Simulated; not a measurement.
Input of a run:

input.yaml

```yaml
crystal:
  lattice:
    - [0.0, 2.583, 2.583]
    - [2.583, 0.0, 2.583]
    - [2.583, 2.583, 0.0]
  atoms:
    - { symbol: Sc, position: [0.5, 0.5, 0.5] }
    - { symbol: S, position: [0.0, 0.0, 0.0] }
kpoints:
  mp_grid: { grid: [9, 9, 9] }
scf:
  occupations: { method: gaussian, width: 0.05 }
hamiltonian:
  xc: pbesol
  pseudopotentials: { kind: all_electron, lapw: { basis_error: 0.001 } }
output:
  forces: true
  stress: true
  eigenvalues: true
```

Potentials or basis: all-electron LAPW, scalar-relativistic.

Launch:

```bash
$ dft run input.yaml --threads 1 --pin off --max-ram 3072MiB --backend cpu --events-out ev --progress --plain --runs-dir out
```

Estimate the pressure.

-1.3 GPa.

Estimate the band gap on the k mesh.

none (metal or under the smearing width).

Time and hardware: the PBEsol single point behind this (2 atoms in its input) took 4.8 s of wall time on one thread of Arm Neoverse V1, with a peak memory of 0.26 GiB. The host was shared, so the time is rough. The program was a development build.
